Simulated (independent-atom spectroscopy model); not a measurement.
## Simulated characterisation of ZrPt

Density 13.11 g/cm³ (from a cell in the Crystallography Open Database); formula mass 286 g/mol; mass fractions Zr 31.9 %, Pt 68.1 %.

**Core-loss edges.** Simulated for a thin specimen: atoms × partial cross section (first Born approximation, Dirac-Hartree-Slater continuum), single scattering, no white lines or giant resonances. Listed are K, p, d and f edges from 35 to 3200 eV; where a pair is split by more than 0.35 of the window only the lower edge is given, and overlap of windows is ignored.

Conditions: 300 keV beam, collection semi-angle 10 mrad, window 100 eV.

| edge (eV) | assignment | relative intensity | cross section (b) |
| --- | --- | --- | --- |
| 52 | Pt O2,3 | 100.0 | 74400 |
| 71 | Pt N6,7 | 37.1 | 27600 |
| 179 | Zr M4,5 | 45.2 | 33600 |
| 315 | Pt N4,5 | 2.8 | 2070 |
| 330 | Zr M2,3 | 4.7 | 3490 |
| 519 | Pt N3 | 0.90 | 666 |
| 2122 | Pt M5 | 0.17 | 125 |
| 2223 | Zr L3 | 0.11 | 80.5 |
| 2645 | Pt M3 | 0.037 | 27.3 |

**X-ray optical constants.** Computed refractive index n = 1 − δ + iβ (Henke tables, independent atoms, no near-edge structure). The attenuation length counts photoabsorption alone, and no critical angle is given where β exceeds 0.3 δ.

| hν (eV) | δ | β | attenuation length (μm) | critical angle (°) |
| --- | --- | --- | --- | --- |
| 91.84 | 7.161e-02 | 2.664e-02 | 0.0403 | – |
| 121 | 3.530e-02 | 8.228e-03 | 0.0991 | 15.2 |
| 392.4 | 4.949e-03 | 6.036e-03 | 0.0417 | – |
| 676.8 | 2.944e-03 | 1.815e-03 | 0.0803 | – |
| 802 | 2.298e-03 | 1.164e-03 | 0.106 | – |
| 911 | 1.866e-03 | 8.016e-04 | 0.135 | – |
| 1130 | 1.262e-03 | 4.151e-04 | 0.210 | – |
| 2984.3 | 2.140e-04 | 8.642e-05 | 0.383 | – |
| 4510.8 | 1.062e-04 | 2.213e-05 | 0.988 | 0.835 |
| 9251.7 | 2.499e-05 | 1.687e-06 | 6.32 | 0.405 |
| 12398.4 | 1.357e-05 | 1.274e-06 | 6.25 | 0.298 |

The total electron density is 3.25 per Å³.

**Photoelectron survey.** Simulated without chemical shifts from Dirac-Slater cross sections, dipole angular factors and TPP-2M paths; analyser transmission is flat. The TPP-2M gap parameter is set to 0, which shortens the paths if the solid is an insulator. At this photon energy non-dipole terms are ignored and TPP-2M is extrapolated. Listed are full shells bound by more than 14 eV, with kinetic energy above 150 eV and area above 1 % of the strongest (a doublet is listed only if both partners pass the cuts on binding and kinetic energy, and then whole if its stronger partner passes 1 %); Auger lines and the 2s levels of N, O and F are left out, and shallow levels are bands in real solids.

Conditions: photon energy 9251.7 eV, 90° between source and analyser.

```tsv
binding energy (eV)	assignment	relative intensity
27.1	Zr 4p3/2	1.0
28.5	Zr 4p1/2	0.57
50.6	Zr 4s	1.7
51.7	Pt 5p3/2	5.0
65.3	Pt 5p1/2	3.1
71.2	Pt 4f7/2	1.4
74.5	Pt 4f5/2	1.1
101.7	Pt 5s	3.4
314.6	Pt 4d5/2	16.2
329.8	Zr 3p3/2	7.3
331.6	Pt 4d3/2	12.8
343.5	Zr 3p1/2	4.1
430.3	Zr 3s	10.1
519.4	Pt 4p3/2	29.1
609.1	Pt 4p1/2	16.8
725.4	Pt 4s	15.7
2122.0	Pt 3d5/2	67.3
2202.0	Pt 3d3/2	52.0
2223.0	Zr 2p3/2	40.4
2307.0	Zr 2p1/2	22.6
2532.0	Zr 2s	46.3
2645.0	Pt 3p3/2	100.0
3027.0	Pt 3p1/2	53.8
3296.0	Pt 3s	43.0
```

**X-ray fluorescence.** Simulated primary fluorescence of a thick homogeneous sample (Sherman equation, xraylib cascade cross sections); no secondary enhancement or detector response. Only a fixed set of main lines is modelled (Kα, Kβ; from Sc Lℓ, Lη, Lα, Lβ1-4,6,15, Lγ1-3; from Gd Mα and Mβ, which are rough), and Siegbahn partners within 80 eV are merged at their weighted mean. Lines under 1 keV or 0.3 % are left out.

Conditions: 59.54 keV photons, incidence 45°, take-off 45° from the surface.

```
energy (keV)  assignment  relative intensity  depth (μm)
       2.042    Zr Lα1,2                0.64        0.57
       2.050    Pt Mα1,2                 1.2        0.57
       2.127       Pt Mβ                0.60        0.56
       8.266       Pt Lℓ                 2.2         3.2
       9.362      Pt Lα2                 6.1         4.4
       9.443      Pt Lα1                55.0         4.5
       9.975       Pt Lη                 1.0         5.1
      10.840      Pt Lβ6                 1.0         6.3
      10.854      Pt Lβ4                10.5         6.3
      11.071      Pt Lβ1                49.9         6.6
      11.235      Pt Lβ3                13.4         6.8
      11.248   Pt Lβ2,15                17.4         6.9
      12.942      Pt Lγ1                 7.0         4.7
      13.273      Pt Lγ2                 2.1         5.0
      13.361      Pt Lγ3                 2.0         3.9
      15.691      Zr Kα2                51.6         5.0
      15.775      Zr Kα1               100.0         5.1
      17.662    Zr Kβ1,3                32.8         6.7
      17.969      Zr Kβ2                 4.9         7.0
```

The depth is the 1/e sampling depth of each line in this geometry.
